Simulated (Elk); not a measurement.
**LaTe: Kohn–Sham core eigenvalues**

```xyz
2
Lattice="3.9361 0.0000 0.0000 0.0000 3.9361 0.0000 0.0000 0.0000 3.9361" Properties=species:S:1:pos:R:3 pbc="T T T"
La    0.0000    0.0000    0.0000
Te    1.9680    1.9680    1.9680
```

Atoms are numbered in the order listed.

Structure from Materials Project entry mp-1009008 (possibly hypothetical), not relaxed further.

The calculation used Elk 11.2.3 with local patches, DFT, PBE, all-electron APW+lo, Dirac cores, scalar-relativistic bands.

Numerical set-up: a Γ-centred 8×8×8 k mesh, Fermi–Dirac smearing of 0.0544 eV, R·Kmax = 8 on the mean sphere radius, lmax = 10, no spin polarisation; local orbitals for empty d or f shells were added to the species files; no run of a second program bears this one out, and levels, gaps and moments can depend on Elk's basis and start.

Levels are Kohn–Sham eigenvalues in eV below the Fermi level. Cores are solved by the Dirac equation on point nuclei, without Breit or QED terms; the bands are scalar-relativistic. These are initial-state values: measured binding energies are usually larger (except deep s levels of the heaviest atoms), while splittings and shifts carry over better.

Te2 (sphere radius 2.60 bohr, 50.06 e inside): 1s 31602.4, 2s 4840.7, 2p1/2 4534.9, 2p3/2 4260.4, 3s 959.60, 3p1/2 833.92, 3p3/2 782.75, 3d3/2 561.15, 3d5/2 550.45, 4s 159.55, 4p1/2 116.36, 4p3/2 106.65

List the core levels of La1.

1s 38714.0, 2s 6155.2, 2p1/2 5804.4, 2p3/2 5391.3, 3s 1311.64, 3p1/2 1163.80, 3p3/2 1083.27, 3d3/2 824.46, 3d5/2 807.24, 4s 259.96, 4p1/2 205.58, 4p3/2 188.46, 4d3/2 99.35, 4d5/2 96.38.

What are the spin–orbit splittings of the core shells of Te2?

2p 274.5 eV, 3p 51.2 eV, 3d 10.7 eV, 4p 9.7 eV.

Timing: the Elk run behind this (2 atoms in its input) took 71 s (wall time) on one thread of Arm Neoverse V1. Launch command: `OMP_NUM_THREADS=1 elk`. The host was shared with other jobs, which can slow a run.
